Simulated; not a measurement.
## PbS with phosphorus replacing S: Gradients around a point defect

Defect: phosphorus replacing S, cell charge -1, 54 atoms; a supercell of PbS (rock salt type, Fm-3m) built from a COD entry (the entry's cell lengths or inner coordinates differ somewhat from later room-temperature determinations), with all atoms left at the host's positions.

```yaml
crystal:
  lattice:
    - [0.00000, 8.89725, 8.89725]
    - [8.89725, 0.00000, 8.89725]
    - [8.89725, 8.89725, 0.00000]
  atoms:
    - { symbol: Pb, position: [0.00000, 0.00000, 0.00000] }
    - { symbol: Pb, position: [0.00000, 0.00000, 0.33333] }
    - { symbol: Pb, position: [0.00000, 0.00000, 0.66667] }
    - { symbol: Pb, position: [0.00000, 0.33333, 0.00000] }
    - { symbol: Pb, position: [0.00000, 0.33333, 0.33333] }
    - { symbol: Pb, position: [0.00000, 0.33333, 0.66667] }
    - { symbol: Pb, position: [0.00000, 0.66667, 0.00000] }
    - { symbol: Pb, position: [0.00000, 0.66667, 0.33333] }
    - { symbol: Pb, position: [0.00000, 0.66667, 0.66667] }
    - { symbol: Pb, position: [0.33333, 0.00000, 0.00000] }
    - { symbol: Pb, position: [0.33333, 0.00000, 0.33333] }
    - { symbol: Pb, position: [0.33333, 0.00000, 0.66667] }
    - { symbol: Pb, position: [0.33333, 0.33333, 0.00000] }
    - { symbol: Pb, position: [0.33333, 0.33333, 0.33333] }
    - { symbol: Pb, position: [0.33333, 0.33333, 0.66667] }
    - { symbol: Pb, position: [0.33333, 0.66667, 0.00000] }
    - { symbol: Pb, position: [0.33333, 0.66667, 0.33333] }
    - { symbol: Pb, position: [0.33333, 0.66667, 0.66667] }
    - { symbol: Pb, position: [0.66667, 0.00000, 0.00000] }
    - { symbol: Pb, position: [0.66667, 0.00000, 0.33333] }
    - { symbol: Pb, position: [0.66667, 0.00000, 0.66667] }
    - { symbol: Pb, position: [0.66667, 0.33333, 0.00000] }
    - { symbol: Pb, position: [0.66667, 0.33333, 0.33333] }
    - { symbol: Pb, position: [0.66667, 0.33333, 0.66667] }
    - { symbol: Pb, position: [0.66667, 0.66667, 0.00000] }
    - { symbol: Pb, position: [0.66667, 0.66667, 0.33333] }
    - { symbol: Pb, position: [0.66667, 0.66667, 0.66667] }
    - { symbol: P, position: [0.16667, 0.16667, 0.16667] }
    - { symbol: S, position: [0.16667, 0.16667, 0.50000] }
    - { symbol: S, position: [0.16667, 0.16667, 0.83333] }
    - { symbol: S, position: [0.16667, 0.50000, 0.16667] }
    - { symbol: S, position: [0.16667, 0.50000, 0.50000] }
    - { symbol: S, position: [0.16667, 0.50000, 0.83333] }
    - { symbol: S, position: [0.16667, 0.83333, 0.16667] }
    - { symbol: S, position: [0.16667, 0.83333, 0.50000] }
    - { symbol: S, position: [0.16667, 0.83333, 0.83333] }
    - { symbol: S, position: [0.50000, 0.16667, 0.16667] }
    - { symbol: S, position: [0.50000, 0.16667, 0.50000] }
    - { symbol: S, position: [0.50000, 0.16667, 0.83333] }
    - { symbol: S, position: [0.50000, 0.50000, 0.16667] }
    - { symbol: S, position: [0.50000, 0.50000, 0.50000] }
    - { symbol: S, position: [0.50000, 0.50000, 0.83333] }
    - { symbol: S, position: [0.50000, 0.83333, 0.16667] }
    - { symbol: S, position: [0.50000, 0.83333, 0.50000] }
    - { symbol: S, position: [0.50000, 0.83333, 0.83333] }
    - { symbol: S, position: [0.83333, 0.16667, 0.16667] }
    - { symbol: S, position: [0.83333, 0.16667, 0.50000] }
    - { symbol: S, position: [0.83333, 0.16667, 0.83333] }
    - { symbol: S, position: [0.83333, 0.50000, 0.16667] }
    - { symbol: S, position: [0.83333, 0.50000, 0.50000] }
    - { symbol: S, position: [0.83333, 0.50000, 0.83333] }
    - { symbol: S, position: [0.83333, 0.83333, 0.16667] }
    - { symbol: S, position: [0.83333, 0.83333, 0.50000] }
    - { symbol: S, position: [0.83333, 0.83333, 0.83333] }
```

Sites (sets of like atoms) are named by element and the number of their first atom in this list.

The defect sits at fractional position (0.1667, 0.1667, 0.1667).

Level of theory: DFT, PBE, plane waves and PAW, scalar-relativistic, 420 eV cutoff, Γ-centred 2×2×2 k-points, Fermi–Dirac smearing 0.01 eV, cell charge -1.

V_zz is the principal component of the electric field gradient with the largest magnitude, η = (V_xx − V_yy)/V_zz and C_Q = eQV_zz/h.

Moments used: Q(33S) = -69.40 mb. A dash for C_Q marks nuclei without such a moment.

(1) What gradients do the nuclei at and around the defect feel?

## Answers

(1) The run is not spin-polarised.

| site | atoms alike | distance (Å) | to the next image (Å) | V_zz (10²¹ V/m²) | η | C_Q (MHz) |
| --- | --- | --- | --- | --- | --- | --- |
| P | 1 | 0.00 | 12.58 | 0.00 | – | – |
| Pb2 | 6 | 2.97 | 10.69 | -21.2 | 0.00 | – |
| S29 | 12 | 4.19 | 8.39 | 0.45 | 0.54 | -0.760 |
| Pb1 | 8 | 5.14 | 8.90 | -0.045 | 0.00 | – |
| S42 | 6 | 5.93 | 9.38 | -0.78 | 0.00 | 1.31 |
| Pb6 | 12 | 6.63 | 6.63 | 2.02 | 0.25 | – |
| S32 | 8 | 7.26 | 7.26 | -0.014 | 0.00 | 0.023 |
| Pb27 | 1 | 8.90 | 8.90 | 0.00 | – | – |

In the pure host every site is cubic and has no gradient, so all of these come from the defect and its images; values under about 0.05 can also be numerical noise.

The impurity has 6 Pb at 2.97 Å.

The defect repeats with the cell of 54 atoms, so it feels its images. Pb6, S32 and Pb27 lie about as near to a second image as to the first, so V_zz and η there (zeros too) aren't those beside a lone defect. The gap on the mesh is only 0.23 eV, so the electronic state itself may be unsound. A uniform background compensates the cell's charge. Spin–orbit coupling is left out, which by the program's warning shifts gradients at and beside heavy atoms such as Pb by some per cent, and by up to a factor of two. With a gap of 0.2 eV on this mesh, small gradients can still move by 0.1 × 10²¹ V/m² or more as the k-mesh gets denser. The neighbours have not yet relaxed around the defect (largest force 0.57 eV/Å), and relaxing can change the values around it severalfold.

A run of the calculation behind this (54 atoms in its input) took 37 s of wall time on 4 threads of Intel Xeon Platinum 8488C (Sapphire Rapids), with a peak memory of 6.3 GiB. Launch command: `dft run input.yaml --threads 4 --pin off --max-ram 8192MiB --backend cpu --events-out ev --progress --plain --runs-dir out`. The machine was shared with other jobs. The program was a development build.
